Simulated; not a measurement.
**CsCaCl3 with magnetization.spin_polarized, scf.max_iter changed**

Computed with a plane-wave PAW code (scalar-relativistic, PAW set soft_2): PBE, no spin polarisation, 420 eV cutoff, k-mesh 4×4×4. These are the settings of the reference run.

Cell:

```
Cs Ca Cl
1.0
     5.46487    0.00000    0.00000
     0.00000    5.46487    0.00000
     0.00000    0.00000    5.46496
Cs Ca Cl
1 1 3
Direct
  0.00000 0.00000 0.99764
  0.50000 0.50000 0.49715
  0.50000 0.50000 0.99713
  0.00000 0.50000 0.49704
  0.50000 0.00000 0.49704
```

The reference run of this cell is solved again as a single point with these keys changed:

| key | reference run | changed run |
| --- | --- | --- |
| magnetization.spin_polarized | not typed | yes please |
| scf.max_iter | not typed | 100 |

Question: Does this change matter?

Answer: It is refused before the calculation starts. Message: Error: YAML parse error: error: line 26 column 19: invalid boolean (strict mode expects true/false)
  --> <input>:26:19
   |
24 |   stress: true
25 | magnetization:
26 |   spin_polarized: "yes please"
   |                   ^ invalid boolean (strict mode expects true/false)
